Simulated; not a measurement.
The system is LuNiC2.

```
Lu Ni C
1.0
     3.44770    0.00000    0.00000
     0.00000    2.22836    2.95700
     0.00000   -2.22836    2.95700
Lu Ni C
1 1 2
Direct
  0.00000 0.99823 0.99823
  0.50000 0.38891 0.38891
  0.50000 0.54479 0.85307
  0.50000 0.85307 0.54479
```

The cell is a database's computed one.

Base run:

- Program: an electronic-structure code
- Functional: revPBE
- Potentials or basis: built-in PAW
- Cutoff: 420 eV (not typed: the program's choice for these potentials)
- k mesh: 8 × 8 × 8
- Occupations: fermi-dirac, width 0.05 eV
- Spin: collinear spin, ferromagnetic start
- Starting moments: [0.0, 1.0, 0.0, 0.0] μB

Its results: band gap on the k mesh none (metal or under the smearing width); pressure 7.5 GPa; net moment 0.00 μB per cell; largest force 0.132 eV/Å.

The run is repeated on the same cell with these changes: functional from revPBE to RPBE. What comes out?

Band gap on the k mesh none (metal or under the smearing width); pressure 8.7 GPa; net moment 0.00 μB per cell; largest force 0.153 eV/Å.

Caveats: spin-orbit coupling is left out, which moves the levels of the heavy elements; the PAW data sets come from PBE, with cores solved anew for the run's functional, which leaves a small shift of forces and pressure; the starting moments weren't kept.

Wall-clock times with 4 atoms in the input: RPBE band structure, 94 s; revPBE band structure, 94 s. They ran on one thread of Intel Xeon at 2.3 GHz. The times give a sense of scale, and aren't a controlled comparison. The hosts were shared, so the times are rough. The program was a development build.
